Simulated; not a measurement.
WCl₆: which input changes reach the field gradients?

Cell: a COD entry, its atoms then relaxed with PBE in this cell.

```
W Cl
1.0
     3.04400    1.75745    5.56000
    -3.04400    1.75745    5.56000
     0.00000   -3.51491    5.56000
W Cl
1 6
Direct
  0.00000 0.00000 0.00000
  0.38663 0.08213 0.77008
  0.77008 0.38663 0.08213
  0.08213 0.77008 0.38663
  0.61337 0.91787 0.22992
  0.22992 0.61337 0.91787
  0.91787 0.22992 0.61337
```

Atom numbers follow the list; atoms alike are taken as one site, whose name carries the number of the first.

Reference run. Computed with an electronic-structure code: DFT, PBE, plane waves and PAW, scalar-relativistic, 420 eV cutoff, Γ-centred 6×6×6 k-points, Fermi–Dirac smearing 0.02 eV.

It gives V_zz (10²¹ V/m²) Cl 9.76 (η 0.05), W -0.12 (η 0.00). Each of these runs changes the input as listed (caps on SCF iterations aside):

A. hamiltonian.xc: pbe → revpbe; hamiltonian.dispersion: not typed → d3bjatm
B. scf.mixing.algorithm: not typed → anderson; scf.mixing.beta: not typed → 0.7; scf.mixing.ndim: not typed → 4; hamiltonian.hubbard: not typed → {sites: [{species: W, l: d, u_eff: 6.0}], double_counting: fll}; hamiltonian.xc: pbe → rpbe

(1) How does each run end, and how far do the gradients move?

Results:

(1) 

```
run   Cl V_zz (η)    W V_zz (η)  largest change of a gradient tensor, all atoms                           note
  A  10.00 (0.05)  -0.14 (0.00)                                            0.24  converged; another functional
  B  12.33 (0.03)  -0.19 (0.00)                                            2.58  converged; another functional
```

Run B moves them most, on Cl (V_zz from 9.76 to 12.33).

In run A the shift comes from hamiltonian.xc: the other keys steer the path to self-consistency or leave the density as it is.

Run B changes hamiltonian.hubbard, hamiltonian.xc together, so the table can't tell their shares apart.

On the reference run: Without spin–orbit coupling the gradients at and beside W can be off by some per cent, at some sites by more.

Run times: 3 timed runs behind this (inputs of 7 atoms) took 16 to 54 s of wall time each, on one thread of Arm Neoverse V2. Launch command: `dft run input.yaml --threads 1 --pin off --max-ram 3072MiB --backend cpu --events-out ev --progress --plain --runs-dir out`. The hosts were shared, so the times are rough. The program was a development build.
